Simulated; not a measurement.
## What DFT gives for AlTlF4

```
Tl Al F
1.0
     3.62026    0.00000    0.00000
     0.00000    3.62026    0.00000
     0.00000    0.00000    6.36284
Tl Al F
1 1 4
Direct
  0.50000 0.50000 0.50000
  0.00000 0.00000 0.00000
  0.50000 0.00000 0.00000
  0.00000 0.50000 0.00000
  0.00000 0.00000 0.27370
  0.00000 0.00000 0.72630
```

Single point with PBE, no spin polarisation. Cutoff 420 eV, PAW datasets, 7×7×4 Γ-centred k mesh, gaussian filling (width 0.011 eV).

Stress: The pressure is 6.6 GPa (compression positive), so with the atoms held at these fractions the cell would first expand; the forces are large, so a full relaxation may end otherwise. The principal stresses 5.9, 5.9, 8.1 GPa differ, so its shape would change too.
Formation energy: -2.95 eV an atom against the elements' usual phases (free molecules for gases, crystals otherwise, with no correction for O₂ or N₂), so it is bound against them; other compounds may still compete. Relaxing would lower it.
Electronic structure: The gap is 4.22 eV, indirect (the least direct gap found is 4.38 eV).
Forces: The largest is on F5 (and as large on other atoms): 0.99 eV/Å, components (0.00, 0.00, 0.99). It makes 180° with the line to a nearest neighbour, Al2 at 1.74 Å, pointing away from it.
Charges: Bader charges in e: Al +2.61, Tl +0.88, F -0.87. In the mean Al gives up most and F takes most.
Band edges: Within 0.7 eV of the edges, the states project mainly on F p (51 %) and Tl s (46 %) below the gap and on Tl p (82 %) above it.

Origin: a database entry at a rescaled volume. Caveats: no spin-orbit coupling, which can shift this gap by tenths of an eV; the mesh misses a band edge that the path finds.

Cost: the run behind this (6 atoms in its input) took 47 s on one thread (processor not recorded). The program was a development build.
